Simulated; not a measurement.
A run of the program:

input.yaml

```yaml
crystal:
  lattice:
    - [3.536, 0.0, 0.0]
    - [-1.768, 3.0622658278, 0.0]
    - [0.0, 0.0, 6.004]
  atoms:
    - { symbol: Se, position: [0.6666666667, 0.3333333333, 0.7448] }
    - { symbol: Se, position: [0.3333333333, 0.6666666667, 0.2552] }
    - { symbol: Ti, position: [0.0, 0.0, 0.0] }
hamiltonian:
  xc: pbe
  pseudopotentials: { kind: paw }
kpoints:
  mp_grid: { grid: [7, 7, 4] }
scf:
  occupations: { method: fermi_dirac, width: 0.05 }
output:
  forces: true
  stress: true
elastic:
  mode: relaxed_ion
  stencil: two_point
```

Potentials or basis: built-in PAW.

The run is started by

```console
$ dft run input.yaml --threads 2 --pin off --max-ram 5632MiB --backend cpu --events-out ev --progress --plain --runs-dir out
```

Hardware: 2 threads of Intel(R) Xeon(R) Processor @ 2.50GHz (Skylake/Cascade Lake) (shared host).

Q: Estimate the wall time of this run.

A: Wall time 2.3 min on 2 threads of Intel(R) Xeon(R) Processor @ 2.50GHz (Skylake/Cascade Lake), on a shared host, peak memory 0.46 GiB. Counts: scf iterations 248, plane waves 1287, k points 28, bands 27, ion steps 23.
